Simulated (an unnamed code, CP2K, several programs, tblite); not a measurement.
Energy against volume for a 7-atom cell of Ca₃AsCl₃ (Pm-3m) from a materials database, at fixed shape and fractional coordinates, computed by several methods (PBE and r2SCAN, where shown, with plane waves in the unnamed code); the cell shown is that of r2SCAN. The symmetry is Pm-3m (No. 221, cubic); a = 5.745 Å in the conventional setting, 27.08 Å³ an atom. Around Ca lie 2 As at 2.87 Å and 4 Cl at 2.87 Å; around As lie 6 Ca at 2.87 Å; around Cl lie 4 Ca at 2.87 Å. (Simulation; spin polarisation is off.) Energies count from each curve's lowest point; fits are third-order Birch-Murnaghan.

```cif
data_structure
_symmetry_space_group_name_H-M 'Pm-3m'
_symmetry_Int_Tables_number 221
_cell_length_a 5.7446
_cell_length_b 5.7446
_cell_length_c 5.7446
_cell_angle_alpha 90.000
_cell_angle_beta 90.000
_cell_angle_gamma 90.000
_cell_volume 189.57
loop_
_atom_site_label
_atom_site_type_symbol
_atom_site_symmetry_multiplicity
_atom_site_Wyckoff_symbol
_atom_site_fract_x
_atom_site_fract_y
_atom_site_fract_z
_atom_site_occupancy
Ca1 Ca 3 d 0.50000 0.00000 0.00000 1
As1 As 1 a 0.00000 0.00000 0.00000 1
Cl1 Cl 3 c 0.50000 0.00000 0.50000 1
```

light PBE (260 eV, its own mesh), on the shape of the cell shown:

| V (Å³/atom) | E (meV/atom) |
| --- | --- |
| 24.915 | 57.00 |
| 25.998 | 18.70 |
| 27.081 | 13.38 |
| 28.165 | 0.00 |
| 29.248 | 20.13 |
| 30.331 | 24.09 |

The points scatter about a smooth fit, as a low cutoff and a light mesh can make them, so no fit is quoted.

r2SCAN, on the shape of its own relaxed cell:
```tsv
V (Å³/atom)	E (meV/atom)
25.457	13.96
26.269	3.29
27.081	0.00
27.894	3.02
28.706	11.44
```
V₀ = 27.08 Å³ an atom and B₀ = 41 GPa.

GFN1-xTB (tblite), on the shape of the cell shown, as a cluster of 56 atoms at the zone centre:
```
V (Å³/atom)  E (meV/atom)
     23.832          0.00
     25.457         20.75
     27.081         58.13
     28.706        106.07
     30.331        160.14
```
This method gives a far smaller gap than DFT in a full basis, or none.
The lowest point is an end point, so the minimum isn't bracketed.

**Question.** PBE, on the shape of its own relaxed cell, gives
```tsv
V (Å³/atom)	E (meV/atom)
25.914	12.94
26.741	3.06
27.568	0.00
28.395	2.77
29.222	10.54
```
What equilibrium volume and bulk modulus follow?

**Answer.** V₀ = 27.57 Å³ an atom and B₀ = 38 GPa.

PBE/SZV (CP2K), on the shape of the cell shown:
```tsv
V (Å³/atom)	E (meV/atom)
23.832	280.67
25.457	146.64
27.081	63.63
28.706	18.06
30.331	0.00
```
The lowest point is an end point, so the minimum isn't bracketed.

Spin-orbit coupling is left out.

Wall times, where recorded: PBE single point in the unnamed code (11 runs, 7 atoms), 0.74 to 3 s each on 2 threads; r2SCAN single point in the unnamed code (5 runs, 7 atoms), 7.2 to 8.4 s each on 2 threads. They ran on Arm Neoverse V2. Each time covers all that its run computed. The hosts were shared, and the unnamed code was a development build.
